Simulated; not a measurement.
An input for the program (Cu2S):

input.yaml

```yaml
crystal:
  lattice: { a: 3.818901969, b: 3.818901969, c: 3.818901969, alpha: 60.0, beta: 60.0, gamma: 60.0 }
  atoms:
    - { symbol: Cu, position: [0.25, 0.25, 0.25], spin: 0.6 }
    - { symbol: Cu, position: [0.75, 0.75, 0.75], spin: -0.6 }
    - { symbol: S, position: [0.0, 0.0, 0.0] }
kpoints:
  mp_grid: { grid: [6, 6, 6] }
  band_path:
    path:
      - [0.0, 0.0, 0.0]
      - [0.5, 0.0, 0.5]
      - [0.5, 0.25, 0.75]
      - [0.375, 0.375, 0.75]
      - [0.0, 0.0, 0.0]
      - [0.5, 0.5, 0.5]
      - [0.625, 0.25, 0.625]
      - [0.5, 0.25, 0.75]
    npoints: 8
scf:
  occupations: { method: methfessel_paxton, width: 0.025 }
  lower_state_search: "off"
hamiltonian:
  xc: pbe
  dispersion: d3bj
  pseudopotentials: { kind: all_electron, datasets: crystal }
  hubbard:
    occupation_matrices:
      s0_up:
        matrix:
          - [0.98, 0.0, 0.0, 0.0, 0.0]
          - [0.0, 0.98, 0.0, 0.0, 0.0]
          - [0.0, 0.0, 0.98, 0.0, 0.0]
          - [0.0, 0.0, 0.0, 0.98, 0.0]
          - [0.0, 0.0, 0.0, 0.0, 0.98]
      s0_down:
        matrix:
          - [0.52031, -0.429047, 0.077131, -0.17647, -0.093888]
          - [-0.429047, 0.45526, 0.14095, 0.040673, 0.150982]
          - [0.077131, 0.14095, 0.928797, -0.08434, -0.116634]
          - [-0.17647, 0.040673, -0.08434, 0.572887, -0.430323]
          - [-0.093888, 0.150982, -0.116634, -0.430323, 0.502745]
      s1_down:
        matrix:
          - [0.98, 0.0, 0.0, 0.0, 0.0]
          - [0.0, 0.98, 0.0, 0.0, 0.0]
          - [0.0, 0.0, 0.98, 0.0, 0.0]
          - [0.0, 0.0, 0.0, 0.98, 0.0]
          - [0.0, 0.0, 0.0, 0.0, 0.98]
      s1_up:
        matrix:
          - [0.834744, -0.253447, 0.058595, -0.13906, 0.177031]
          - [-0.253447, 0.478693, -0.115268, -0.176512, 0.348235]
          - [0.058595, -0.115268, 0.155653, 0.299521, 0.073432]
          - [-0.13906, -0.176512, 0.299521, 0.772868, 0.125445]
          - [0.177031, 0.348235, 0.073432, 0.125445, 0.738042]
    sites:
      - { site: 0, l: d, u_eff: 3, starting_ns: [{ spin: up, occupation_matrix: s0_up }, { spin: down, occupation_matrix: s0_down }] }
      - { site: 1, l: d, u_eff: 3, starting_ns: [{ spin: down, occupation_matrix: s1_down }, { spin: up, occupation_matrix: s1_up }] }
    double_counting: fll
    projectors: augmentation-sphere
magnetization:
  spin_polarized: true
output:
  forces: true
  stress: true
  eigenvalues: true
  elf: true
  volumetric_format: npy
```

Potentials or basis: all-electron PAW datasets made for the crystal.

The run is started by

```sh
$ dft run input.yaml --threads 2 --pin off --max-ram 6144MiB --backend cpu --events-out ev --progress --plain --runs-dir out
```

Does this run start?

The run stopped without a result. It printed:

Output:

```text
Error: hamiltonian.pseudopotentials.datasets: crystal, beside a feature not held to (output.elf: true, beside hamiltonian.hubbard) — the datasets of this kind: all_electron run are made for its crystal, and no such run has been held to what stands beside, or a reason given rules it out; change each as told or leave it out, or set another kind (and leave the keys of all_electron out)
```

Cost: the PBE+D3(BJ)+U band structure behind this (3 atoms in its input) lasted 0.17 s of wall time on 2 threads of Intel Xeon 6975P-C (Granite Rapids), with a peak memory of 0.14 GiB. The host was shared with other jobs. The program was a development build.
